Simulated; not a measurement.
Runs of the program on HfPd. It takes space group Pm-3m (No. 221, cubic). Conventional cell: a = 3.306 Å, b = 3.306 Å, c = 3.306 Å, α = 90.00°, β = 90.00°, γ = 90.00°. Hf (site symmetry m-3m) has 8 Pd at 2.86 Å as nearest neighbours. Around Pd (site symmetry m-3m) lie 8 Hf at 2.86 Å. The cell comes from a database or a generator and needn't be the stable form of this composition.

| task | level | potentials or basis | spin | cell | k mesh | cutoff (eV) | smearing | gap on the mesh (eV) | pressure (GPa) |
| --- | --- | --- | --- | --- | --- | --- | --- | --- | --- |
| single point | PBE | all-electron LAPW, scalar-relativistic | off | as given | 8 × 8 × 8 | 255 | gaussian 0.022 eV | none | 3.9 |
| elastic constants | PBE | all-electron LAPW, scalar-relativistic | off | as given | 6 × 6 × 6 | 275 | fermi-dirac 0.05 eV | none | 3.6 |
| single point | PBE | all-electron LAPW, scalar-relativistic | off | as given | 8 × 8 × 8 | 255 | gaussian 0.025 eV | none | 3.9 |
| band structure | revPBE | all-electron LAPW, scalar-relativistic | off | as given | 8 × 8 × 8 | 255 | fermi-dirac 0.05 eV | - | (a) |
| relaxation of cell and atoms | RPBE+D3(BJ) | all-electron LAPW, scalar-relativistic | off | relaxed | 8 × 8 × 8 | - | fermi-dirac 0.05 eV | - | 0.0 |
| band structure | LDA | all-electron LAPW, relativistic spinors | SOC, no magnetisation | as given | 6 × 6 × 6 | 256 | fermi-dirac 0.05 eV | - | -7.7 |
| band structure | RPBE | all-electron LAPW, scalar-relativistic | off | as given | 8 × 8 × 8 | 255 | fermi-dirac 0.05 eV | - | 7.4 |
| phonons | LDA | all-electron LAPW, scalar-relativistic | off | as given | 6 × 6 × 6 | 275 | fermi-dirac 0.05 eV | none | - |

Alike in all rows: basis error allowed 0.001 eV/atom.

Q: Fill in the values left out.

A: (a) 6.4.

Caveats: the k mesh is thin for a metal, which can move the energy by tens of meV per atom (some runs); a metal's response needs a denser mesh (some runs); spin-orbit coupling is left out, which moves the levels of the heavy elements (some runs); the cell is more than 3 GPa from zero pressure, which shifts response properties (some runs); the elastic tensor has a negative eigenvalue, so either the cell is unstable as it stands or the mesh is too thin (some runs).

A k mesh can miss the band edges, and rows without SOC leave out spin-orbit coupling on Hf, Pd.

A gap of «none» marks a metal or a gap under the smearing width.

The runs don't all hold the same shells in valence.

Wall time of the runs: PBE single point (2 runs, 2 atoms), 9.7 to 14 s each; revPBE band structure (2 atoms), 16 s; RPBE band structure (2 atoms), 16 s; LDA phonon run, 35 s; RPBE+D3(BJ) cell relaxation (2 atoms), 51 s; PBE elastic-constant run (2 atoms), 89 s; LDA band structure with spin-orbit coupling (2 atoms), 1.8 min. They ran on one thread of Intel Xeon 6975P-C (Granite Rapids) or Intel Xeon Platinum 8488C (Sapphire Rapids). Launch command: `dft run input.yaml --threads 1 --pin off --max-ram 3072MiB --backend cpu --events-out ev --progress --plain --runs-dir out`. Each time covers all that its run computed. The hosts were shared, so the times are rough. The program was a development build.
